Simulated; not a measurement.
# Pb: the effect of functional

Pb:

```xyz
1
Lattice="-2.0057 2.0057 2.0057 2.0057 -2.0057 2.0057 2.0057 2.0057 -2.0057" Properties=species:S:1:pos:R:3 pbc="T T T"
Pb    0.0000    0.0000    0.0000
```

This isn't the form of Pb at room conditions, which is fcc.

The cell isn't the ideal one: volume scaled by 1.04.

Alike in all runs:

```yaml
Program: an electronic-structure code
Task: single point
Potentials_or_basis: all-electron LAPW, scalar-relativistic
Cutoff: 157 eV (chosen from the basis error)
Basis_error_allowed: 0.001 eV/atom
k_mesh: 9 × 9 × 9
Occupations: fermi-dirac, width 0.05 eV
Spin: no spin polarisation
```

| functional | pressure (GPa) |
| --- | --- |
| LDA | ? |
| PBEsol | -3.2 |
| r2SCAN | -1.9 |

Problem. What does the run with functional LDA give?

Solution. Pressure -4.6 GPa.

Runs at the PBE level aren't shown here.

Wall times: PBEsol single point, 3 s; LDA single point, 3 s; r2SCAN single point, 4.5 s. They ran on one thread of Arm Neoverse V2. This isn't a like-for-like benchmark. The hosts were shared with other jobs. The program was a development build.
